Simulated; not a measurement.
**Ideal shear of a crystal plane in AlGaN2**

Level of theory: DFT LDA, scalar-relativistic, plane waves, PAW. Cutoff 420 eV, Γ-centred 7×7×2 k-points, Gaussian smearing of 0.05 eV. No spin polarisation. Energies are free energies at this smearing, counted from the undisturbed cell; pressure is positive in compression.

The starting cell (relaxed at this level; it needn't be the usual structure):

```xyz
12
Lattice="-3.1153 0.0000 0.0000 0.0000 -3.1153 0.0000 0.0000 0.0000 13.1530" Properties=species:S:1:pos:R:3 pbc="T T T"
Al   -1.5576   -1.5576    1.6226
Al   -1.5576   -1.5576    6.0070
Al   -1.5576   -1.5576   10.3913
Ga    0.0000    0.0000    3.8148
Ga    0.0000    0.0000    8.1991
Ga    0.0000    0.0000   12.5835
N    -1.5576    0.0000    2.6751
N    -1.5576    0.0000    7.0594
N    -1.5576    0.0000   11.4438
N     0.0000   -1.5576    0.5702
N     0.0000   -1.5576    4.9545
N     0.0000   -1.5576    9.3388
```

The cut lies on the cell's a–b face, a (0 0 1) plane (indices in the standard cell, whose axes needn't be the Cartesian ones shown) of area 9.71 Å², between layers 1.14 Å apart. Vector c is tilted by f times 1·a + 0·b (length 3.115 Å) with the atoms' Cartesian places fixed: one unrelaxed fault a cell. The traction is dγ/du, the slope of γ against the slip u in Å. Some rows repeat others by symmetry and weren't run.

```
     f  γ (mJ/m²) traction (GPa)
0.0000          0             0.0
0.1000        333            21.5
0.2000       1335            42.1
0.3000       2856            52.9
0.4000       4393            41.1
0.5000       5099             0.0
0.6000       4393           -41.1
0.7000       2856           -52.9
0.8000       1335           -42.1
0.9000        333           -21.5
```

Read off the first barrier and the stress needed to climb it, and compare with Frenkel's sinusoid.

The first sampled maximum lies at f = 0.500, a slip of 1.56 Å, with γ ≈ 5099 mJ/m², which stands in for the unstable fault energy γ_us, and the steepest sampled slope before it is 52.9 GPa. A sinusoid γ = γ_us sin²(πu/λ) with its maximum there has λ = 3.12 Å and a largest slope πγ_us/λ = 51.4 GPa (1 mJ/m² per Å = 0.01 GPa).

Is there a metastable fault on this line?

Apart from points where γ returns to about zero, no local minimum shows among the samples, so at this sampling the line offers no fault for a dislocation to split on; a fault can still lie off the line.

The cut is rigid; relaxing the faces lowers these energies and usually the stresses.

Cost: 6 runs of about 3.9 core-minutes in all, on Intel Xeon Processor @ 2.50GHz (Skylake/Cascade Lake) (shared hosts).